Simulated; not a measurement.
# SnSe2: the effect of functional

The system is SnSe2.

```
Sn Se
1.0
     3.83624    0.00000    0.00000
    -1.91812    3.32228    0.00000
     0.00000    0.00000    6.17664
Sn Se
1 2
Cartesian
  0.0000 0.0000 0.0000
  1.9181 1.1074 4.6387
  0.0000 2.2149 1.5380
```

The cell isn't the ideal one: volume scaled by 1.02.

Alike in all runs:

| Item | Value |
| --- | --- |
| Program | unnamed code |
| Task | single point |
| Potentials or basis | all-electron LAPW, scalar-relativistic |
| Cutoff | 235 eV (chosen from the basis error) |
| Basis error allowed | 0.002 eV/atom |
| k mesh | 8 × 8 × 5 |
| Occupations | fermi-dirac, width 0.05 eV |
| Spin | no spin polarisation |

Q: One run gave: gap on the mesh 0.72 eV; pressure 1.1 GPa; largest force 0.41 eV/Å. Which functional did it use?
A. PBEsol
B. r2SCAN
C. LDA

A: A.

| functional | gap on the mesh (eV) | pressure (GPa) | largest force (eV/Å) |
| --- | --- | --- | --- |
| LDA | 0.65 | -0.6 | 0.29 |
| PBEsol | 0.72 | 1.1 | 0.41 |
| r2SCAN | 1.07 | 2.0 | 0.32 |

Caveats: spin-orbit coupling is left out, which moves the levels of the heavy elements; an odd mesh through Γ misses points on the zone boundary, where band edges often lie; this functional lacks dispersion, which binds the layers, so the pressure and a relaxed spacing across them are unreliable (some runs).

Wall-clock times with 3 atoms in the input: LDA single point, 12 s; r2SCAN single point, 15 s; PBEsol single point, 16 s. They ran on 2 threads of Arm Neoverse V1. Launch command of the longest: `dft run input.yaml --threads 2 --pin off --max-ram 6144MiB --backend cpu --events-out ev --progress --plain --runs-dir out`. This isn't a like-for-like benchmark. The hosts were shared, and the program was a development build.
